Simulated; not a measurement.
Crystal: ZrSiS.

```xyz
6
Lattice="3.5440 0.0000 0.0000 0.0000 3.5440 0.0000 0.0000 0.0000 8.0550" Properties=species:S:1:pos:R:3 pbc="T T T"
Zr    1.7720    0.0000    5.8600
Zr    0.0000    1.7720    2.1950
S     1.7720    0.0000    3.0448
S     0.0000    1.7720    5.0102
Si    1.7720    1.7720    0.0000
Si    0.0000    0.0000    0.0000
```

```yaml
Program: an electronic-structure code
Task: relaxation of cell and atoms
Functional: PBEsol
Potentials_or_basis: built-in PAW
Cutoff: "420 eV (not typed: the program's choice for these potentials)"
k_mesh: 8 × 8 × 4
Occupations: fermi-dirac, width 0.05 eV
Spin: no spin polarisation
```

At the start: volume 16.86 Å³/atom.

Question: Where does the relaxation end?

Answer: It ends after 6 steps and the volume is 16.58 Å³/atom (-1.7 %); space group P4/nmm (No. 129, to 0.05 Å).

The path:
```tsv
step	energy change (eV)	largest force (eV/Å)	volume (Å³)
1	0.0000	0.2510	101.17
2	-0.0187	0.0376	99.66
3	-0.0190	0.0123	99.57
4	-0.0191	0.0215	99.41
5	-0.0192	0.0020	99.45
6	-0.0189	0.0020	99.45
```

Final structure:
```
CELL_PARAMETERS angstrom
3.51721 0.00000 0.00000
0.00000 3.51721 0.00000
0.00000 0.00000 8.03913
ATOMIC_POSITIONS crystal
Zr 0.50000 0.00000 0.72939
Zr 0.00000 0.50000 0.27061
S 0.50000 0.00000 0.37952
S 0.00000 0.50000 0.62048
Si 0.50000 0.50000 0.00000
Si 0.00000 0.00000 0.00000
```

Caveat: the plane-wave basis is chosen anew once the cell has moved, so the energies of steps on either side of that aren't comparable; the PAW data sets come from PBE, with cores solved anew for the run's functional, which leaves a small shift of forces and pressure.

Cost: the PBEsol cell relaxation behind this (6 atoms in its input) took 33 s of wall time on 2 threads of Intel Xeon at 2.7 GHz, with a peak memory of 0.48 GiB. Command: `dft run input.yaml --threads 2 --pin off --max-ram 5632MiB --backend cpu --events-out ev --progress --plain --runs-dir out`. The host was shared with other jobs. The program was a development build.
